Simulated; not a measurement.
Gradients around a point defect in SiO2 with phosphorus replacing O

Defect: phosphorus replacing O, cell charge -1, 48 atoms; a supercell of SiO2 (space group P2_12_12_1) built from a COD entry (perhaps calculated rather than measured), with the ions relaxed around the defect (PBE).

```cif
data_structure
_symmetry_space_group_name_H-M 'P 1'
_symmetry_Int_Tables_number 1
_cell_length_a 10.2673
_cell_length_b 10.1764
_cell_length_c 10.1191
_cell_angle_alpha 60.781
_cell_angle_beta 59.885
_cell_angle_gamma 59.334
_cell_volume 747.37
loop_
_atom_site_label
_atom_site_type_symbol
_atom_site_fract_x
_atom_site_fract_y
_atom_site_fract_z
_atom_site_occupancy
Si1 Si 0.20961 0.25725 0.26267 1
Si2 Si 0.73594 0.73881 0.73514 1
Si3 Si 0.75358 0.23161 0.77046 1
Si4 Si 0.27817 0.74230 0.24819 1
Si5 Si 0.23183 0.77546 0.73124 1
Si6 Si 0.72973 0.25993 0.24120 1
Si7 Si 0.77941 0.74000 0.24838 1
Si8 Si 0.28270 0.25626 0.75201 1
Si9 Si 0.36083 0.36764 0.39417 1
Si10 Si 0.85909 0.85748 0.87631 1
Si11 Si 0.84704 0.36633 0.38633 1
Si12 Si 0.36160 0.88201 0.86875 1
Si13 Si 0.37719 0.39414 0.89411 1
Si14 Si 0.90233 0.88149 0.36223 1
Si15 Si 0.40227 0.88872 0.34925 1
Si16 Si 0.89854 0.36575 0.86270 1
P17 P 0.16936 0.28784 0.47579 1
O18 O 0.77197 0.79225 0.83684 1
O19 O 0.81768 0.26950 0.57758 1
O20 O 0.29981 0.84882 0.06033 1
O21 O 0.30292 0.58051 0.79177 1
O22 O 0.85363 0.07367 0.27079 1
O23 O 0.59246 0.85782 0.29276 1
O24 O 0.08699 0.31271 0.83123 1
O25 O 0.34504 0.27657 0.85808 1
O26 O 0.88372 0.79643 0.27566 1
O27 O 0.32910 0.84556 0.54386 1
O28 O 0.79369 0.35716 0.05028 1
O29 O 0.34393 0.55414 0.27074 1
O30 O 0.75724 0.04675 0.85906 1
O31 O 0.02798 0.29355 0.26937 1
O32 O 0.54639 0.76351 0.80590 1
O33 O 0.38600 0.76581 0.30433 1
O34 O 0.86852 0.24834 0.82345 1
O35 O 0.29463 0.37143 0.08499 1
O36 O 0.78407 0.84933 0.54861 1
O37 O 0.79228 0.55631 0.35950 1
O38 O 0.35697 0.06528 0.77291 1
O39 O 0.54887 0.26397 0.30174 1
O40 O 0.04339 0.83333 0.75418 1
O41 O 0.72715 0.34640 0.34208 1
O42 O 0.24470 0.84517 0.83703 1
O43 O 0.35374 0.36116 0.56695 1
O44 O 0.85726 0.75219 0.05943 1
O45 O 0.31425 0.07023 0.25267 1
O46 O 0.83794 0.55058 0.74956 1
O47 O 0.57069 0.35082 0.83476 1
O48 O 0.08779 0.80769 0.35465 1
```

Atoms are numbered from 1 in the order listed; like atoms form one site, named after its first atom.

The defect sits at fractional position (0.1694, 0.2878, 0.4758).

The numbers come from a DFT calculation (PBE, plane waves and PAW, scalar-relativistic, 420 eV cutoff, Γ-centred 2×2×2 k-points, Fermi–Dirac smearing 0.01 eV, cell charge -1).

C_Q = eQV_zz/h, which is 24.18 MHz for Q = 1 b and V_zz = 10²¹ V/m²; η = (V_xx − V_yy)/V_zz.

Moments used: Q(17O) = -25.58 mb. A dash for C_Q marks nuclei without such a moment.

The last gradient column comes from a run on the pure host: its own cell of 24 atoms at the same lattice, PBE, 4×4×3 k-points, ions relaxed with PBE. Small differences can come from the two k-meshes.

Question: What gradients do the nuclei at and around the defect feel?

Answer: The run is not spin-polarised.

| site | atoms alike | distance (Å) | to the next image (Å) | V_zz (10²¹ V/m²) | η | C_Q (MHz) | V_zz (η) in the pure host |
| --- | --- | --- | --- | --- | --- | --- | --- |
| P | 1 | 0.00 | 10.12 | -7.80 | 0.46 | – | O 10.06 (0.09) |
| Si1 | 1 | 2.13 | 8.03 | -3.94 | 0.18 | – | 0.54 (0.16) |
| Si9 | 1 | 2.13 | 8.34 | -4.36 | 0.13 | – | 0.39 (0.89) |
| O43 | 1 | 2.98 | 7.62 | 8.75 | 0.25 | -5.41 | 10.03 (0.13) |
| O31 | 1 | 3.05 | 7.43 | 8.68 | 0.25 | -5.37 | 10.06 (0.12) |
| O45 | 1 | 3.22 | 7.76 | 9.37 | 0.16 | -5.80 | 10.03 (0.13) |
| O29 | 1 | 3.25 | 7.81 | 9.69 | 0.22 | -6.00 | 10.06 (0.12) |
| O35 | 1 | 3.28 | 7.39 | 9.83 | 0.11 | -6.08 | 10.04 (0.10) |
| O19 | 1 | 3.30 | 7.13 | 10.69 | 0.10 | -6.61 | 10.06 (0.09) |
| Si10 | 1 | 5.45 | 6.84 | -0.35 | 0.83 | – | 0.39 (0.89) |
| O22 | 1 | 5.71 | 6.16 | 10.26 | 0.06 | -6.35 | 10.06 (0.09) |
| O18 | 1 | 6.19 | 6.59 | 10.25 | 0.09 | -6.34 | 10.06 (0.09) |

The nearest sites are listed, then the nearest (where missing) and the farthest of each element, and those where the tensor moves most: 12 of 48 sites, with |V_zz| up to 10.69 on the others.

Against the pure host, among the host's own atoms, the gradient tensor moves most on Si1 at 2.13 Å, by 4.47 along its most changed direction (V_zz from 0.54 to -3.94); on O18, the farthest listed (6.19 Å), it moves by 2.71. On Si9 and Si10 the largest value lies along another axis than in the host, so the two V_zz can't be compared directly. On Si1 the defect's part outweighs the host's, and V_zz turns sign along the same axis.

The impurity has 2 Si at 2.13 Å, angle 100°. It stands 1.6 Å off the host's site.

The defect repeats with the cell of 48 atoms, so it feels its images. O22 and O18 lie about as near to a second image as to the first, so V_zz and η there (zeros too) aren't those beside a lone defect. A uniform background compensates the cell's charge.

Time and hardware: of two timed runs behind this (inputs of 24 to 48 atoms), the shorter needed 5.3 min of wall time and the longer 13 min, on 1 to 4 threads of Arm Neoverse N1 or Intel Xeon 6975P-C (Granite Rapids). Launch command of the longer: `dft run input.yaml --threads 1 --pin off --max-ram 3072MiB --backend cpu --events-out ev --progress --plain --runs-dir out`. The machines were shared with other jobs. The program was a development build.
